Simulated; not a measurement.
TlFe2S2:

```
Tl Fe S
1.0
    -1.81301    1.81301    7.26446
     1.81301   -1.81301    7.26446
     1.81301    1.81301   -7.26446
Tl Fe S
1 2 2
Direct
  0.00000 0.00000 0.00000
  0.25000 0.75000 0.50000
  0.75000 0.25000 0.50000
  0.35272 0.35272 0.00000
  0.64728 0.64728 0.00000
```

The cell comes from a database or a generator and needn't be the stable form of this composition.

Base run:

* Program: an electronic-structure code
* Functional: PBE
* Potentials or basis: built-in PAW
* Cutoff: 420 eV (not typed: the program's choice for these potentials)
* k mesh: 10 × 10 × 10
* Occupations: fermi-dirac, width 0.05 eV
* Spin: no spin polarisation

Its results: band gap on the k mesh none (metal or under the smearing width); pressure -9.4 GPa; largest force 3.035 eV/Å.

Problem. The run is repeated on the same cell with these changes: spin from no spin polarisation to collinear spin, ferrimagnetic start. What comes out?

Solution. Band gap on the k mesh none (metal or under the smearing width); pressure -3.8 GPa; net moment 0.00 μB per cell; site moments Tl +0.00; Fe +2.04, -2.04; S -0.00 μB; largest force 1.700 eV/Å.

Caveats: forces of over 1 eV/Å show positions far from the minimum, so gaps and moduli don't describe the material at rest.

Cost: of two timed runs behind this (PBE single point; inputs of 5 atoms), the shorter took 6 s of wall time and the longer 40 s, on 2 threads of Intel Xeon Platinum 8375C (Ice Lake). Launch command: `dft run input.yaml --threads 2 --pin off --max-ram 5632MiB --backend cpu --events-out ev --progress --plain --runs-dir out`. The hosts were shared, and the program was a development build.
